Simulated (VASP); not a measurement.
CuI under changes of volume

One of the cells (29.085 Å³/atom); the others are scaled copies at fixed shape and fractional positions:

```xyz
4
Lattice="4.3385 0.0000 0.0000 -2.1693 3.7573 0.0000 0.0000 0.0000 7.1370" Properties=species:S:1:pos:R:3 pbc="T T T"
I     2.1693    1.2524    6.3162
I     0.0000    2.5049    2.7477
Cu    2.1693    1.2524    3.5685
Cu    0.0000    2.5049    0.0000
```

Measurements of this composition are mostly on another form, of space group No. 216.

```yaml
Program: VASP 6.6.1
Functional: PBE
Potentials_or_basis: VASP PAW PBE potentials, release 64 (I, Cu)
Cutoff: 520 eV
k_mesh: 7 × 7 × 4
Occupations: fermi-dirac, width 0.05 eV
Spin: no spin polarisation
```

| volume (Å³/atom) | energy over the lowest point (meV/atom) | pressure (GPa) | gap on the mesh (eV) | largest force (eV/Å) |
| --- | --- | --- | --- | --- |
| 26.804 | ? | ? | ? | ? |
| 27.374 | 3.06 | 1.3 | 1.23 | 0.196 |
| 27.945 | 0.00 | 0.4 | 1.18 | 0.171 |
| 29.085 | 2.39 | -1.1 | 1.07 | 0.126 |
| 29.655 | 7.19 | -1.7 | 1.02 | 0.107 |
| 30.226 | 14.02 | -2.2 | 0.98 | 0.090 |

Q: What does the run at 26.804 Å³/atom give?

A: Energy over the lowest point 9.46 meV/atom; pressure 2.3 GPa; gap on the mesh 1.29 eV; largest force 0.223 eV/Å.

Worked out: A Birch-Murnaghan fit of order 3 (a polynomial in V^(-2/3)) to the other rows has its minimum at 28.25 Å³/atom with B0 = V·E''(V) = 38 GPa and B' = 5.2 at fixed shape and positions, which overstates the stiffness. It gives 9.46 meV/atom at 26.804 Å³/atom, against the run's 9.46, and -dE/dV = 2.3 GPa, against 2.3. A straight line through the other rows of the gap, of slope -2.57 eV per unit of ln V (its deformation potential), extrapolates to 1.28 eV, against the run's 1.29.

Energies are extrapolated to zero smearing.

Caveats: spin-orbit coupling is left out, which moves the levels of the heavy elements.

Time and hardware: 6 timed runs behind this (PBE equation of state; inputs of 4 atoms) took 48 to 87 s of wall time each (median 72 s), on one MPI rank of Intel Xeon Platinum 8559C (Emerald Rapids). Launch command: `mpirun -np 1 vasp_std > vasp.out`. The hosts were shared with other jobs.
